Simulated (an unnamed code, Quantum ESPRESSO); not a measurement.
**TiRh and the effect of the pressure**

The cell as given:

```cif
data_structure
_symmetry_space_group_name_H-M 'P 1'
_symmetry_Int_Tables_number 1
_cell_length_a 3.1152
_cell_length_b 3.1152
_cell_length_c 3.1152
_cell_angle_alpha 90.000
_cell_angle_beta 90.000
_cell_angle_gamma 90.000
_cell_volume 30.23
loop_
_atom_site_label
_atom_site_type_symbol
_atom_site_fract_x
_atom_site_fract_y
_atom_site_fract_z
_atom_site_occupancy
Rh1 Rh 0.00000 0.00000 0.00000 1
Ti1 Ti 0.50000 0.50000 0.50000 1
```

The cell comes from a database or a generator and needn't be the stable form of this composition.

Kept alike: task relaxation of cell and atoms; functional PBEsol; k mesh 9 × 9 × 9; occupations fermi-dirac, width 0.05 eV; no spin polarisation. Program: unnamed code, all-electron LAPW, scalar-relativistic. The mesh is that of the run's cell of 2 atoms. No spin-orbit coupling.

| pressure, P (GPa) | volume (Å³/atom) |
| --- | --- |
| 0 | 14.490 |
| 5 | 14.160 |
| 10 | 13.869 |
| 20 | 13.361 |
| 30 | 12.934 |

The relaxations keep at least the cell's symmetry (Pm-3m). For a metal such a mesh leaves the last digits unconverged. The runs follow the start's structure, whether or not it is the stable one at these pressures. P is the pressure aimed at, which the runs meet within some hundredths to tenths of a GPa.

**Question.** What does the pressure change here?

**Answer.** The volume falls from 14.490 to 12.934 Å³/atom between 0 and 30 GPa. The volume falls ever more slowly, since the solid stiffens under load. At the pressures aimed at, which the runs meet within some tenths of a GPa, the step from 0 to 5 GPa gives a mean bulk modulus near 217 GPa, the last step 308 GPa. A twin series (Quantum ESPRESSO, GBRV 1.5 PBEsol) moves it by -1.5477 between 0 and 30, against -1.5560 Å³/atom here.

Wall times with 2 atoms in the input: PBEsol cell relaxation in the unnamed code (5 runs), 65 to 77 s each on one thread of Intel Xeon at 2.5 GHz (Skylake/Cascade Lake). The times give a sense of scale. The hosts were shared with other jobs. The unnamed code was a development build. Quantum ESPRESSO was version 7.5.
